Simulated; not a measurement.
All numbers below come from DFT PBE, scalar-relativistic, plane waves, PAW. All cells share a 420 eV cutoff and Γ-centred k meshes spaced at most about 0.3 Å⁻¹ (about 0.25 or finer for metals, 2π included). No spin polarisation.

All energies are static (0 K, no zero-point motion).

Problem. Which of these relaxed structures of Hf₂S is the lowest in energy?
A.

```cif
data_structure
_symmetry_space_group_name_H-M 'P6_3/mmc'
_symmetry_Int_Tables_number 194
_cell_length_a 3.3880
_cell_length_b 3.3880
_cell_length_c 11.8045
_cell_angle_alpha 90.000
_cell_angle_beta 90.000
_cell_angle_gamma 120.000
_cell_volume 117.35
loop_
_atom_site_label
_atom_site_type_symbol
_atom_site_symmetry_multiplicity
_atom_site_Wyckoff_symbol
_atom_site_fract_x
_atom_site_fract_y
_atom_site_fract_z
_atom_site_occupancy
Hf1 Hf 4 f 0.66667 0.33333 0.89938 1
S1 S 2 b 0.00000 0.00000 0.75000 1
```

B.

```cif
data_structure
_symmetry_space_group_name_H-M 'P-6m2'
_symmetry_Int_Tables_number 187
_cell_length_a 3.2197
_cell_length_b 3.2197
_cell_length_c 6.6869
_cell_angle_alpha 90.000
_cell_angle_beta 90.000
_cell_angle_gamma 120.000
_cell_volume 60.03
loop_
_atom_site_label
_atom_site_type_symbol
_atom_site_symmetry_multiplicity
_atom_site_Wyckoff_symbol
_atom_site_fract_x
_atom_site_fract_y
_atom_site_fract_z
_atom_site_occupancy
Hf1 Hf 2 i 0.66667 0.33333 0.73192 1
S1 S 1 a 0.00000 0.00000 0.00000 1
```

Solution. A. The other, B, lies 0.37 eV/atom higher. Forms: A P6_3/mmc; B P-6m2. Counting S atoms around Hf (those within 1.25 times the shortest such distance or 1.15 times the sum of covalent radii): A has Hf 3; B has Hf 3. Origin: A, reached from a Materials Project cell; B, invented.

Spin–orbit coupling, which can matter for Hf, is left out. Cells relaxed within their symmetry can be saddle points. Some structure types and database cells were kept out of the candidates from the start, so a known form may be missing.
